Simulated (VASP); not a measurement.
# FeSi2: single point with PBE+U

Crystal: FeSi2.

```
CELL_PARAMETERS angstrom
2.68400 0.00000 0.00000
0.00000 2.68400 0.00000
0.00000 0.00000 5.12800
ATOMIC_POSITIONS crystal
Fe 0.00000 0.00000 0.00000
Si 0.50000 0.50000 0.27000
Si 0.50000 0.50000 0.73000
```

```json
{"Program": "VASP 6.6.1", "Task": "single point", "Functional": "PBE", "Potentials or basis": "VASP PAW PBE potentials, release 64 (Fe, Si)", "Cutoff": "520 eV", "k mesh": "1 × 1 × 1, shifted", "Occupations": "gaussian, width 0.1 eV", "Spin": "collinear spin, typed start", "Starting moments": "[0.14, 0.0, 0.0] μB", "Hubbard terms": "Fe d U = 2.9 eV"}
```

| Property | Result |
| --- | --- |
| Pressure | 46.0 GPa |
| Largest force | 1.663 eV/Å |
| Band gap on the k mesh | 1.62 eV, direct |
| Net moment | 0.00 μB per cell |
| Valence electrons inside the program's atomic spheres | Fe 7.84; Si 1.76 |

Forces on the atoms (eV/Å):
```
Fe   0.000  0.000  0.000
Si   0.000  0.000  1.663
Si   0.000  0.000 -1.663
```

Stress tensor (GPa, compression positive):
```
 129.80    0.00    0.00
   0.00  129.80    0.00
   0.00    0.00 -121.63
```

Levels at points of the mesh, in eV from the valence-band top:
Spin up:
```csv
k point,band 5,band 6,band 7,band 8,band 9,band 10,band 11,band 12
"(0.50, 0.50, 0.00)",-3.32,-1.95,-1.30,0.00,1.62,3.14,4.23,4.23
```
Spin down:
| k point | band 4 | band 5 | band 6 | band 7 | band 8 | band 9 | band 10 | band 11 | band 12 | band 13 |
| --- | --- | --- | --- | --- | --- | --- | --- | --- | --- | --- |
| (0.50, 0.50, 0.00) | -3.32 | -3.32 | -1.95 | -1.30 | 0.00 | 1.62 | 3.14 | 4.23 | 4.23 | 4.25 |

Eigenvalues of the final occupation matrices:
| site | spin | trace | eigenvalues |
| --- | --- | --- | --- |
| site 1 d | 1 | 3.49 | 0.52 0.63 0.63 0.71 1.00 |
| site 1 d | 2 | 3.49 | 0.52 0.63 0.63 0.71 1.00 |

Run time: 8.4 s on 1 thread of Intel(R) Xeon(R) Platinum 8488C (Sapphire Rapids), with other jobs on the host, peak memory 0.14 GiB.

Caveat: the k mesh is coarse (spacing up to 2.34 Å⁻¹), so the values aren't converged; the pressure on the cell as given is tens of GPa; the U is typed as a test and isn't derived for this compound; forces of over 1 eV/Å show positions far from the minimum, so gaps and moduli don't describe the material at rest. The state reached can hang on the start; a lower one may exist.
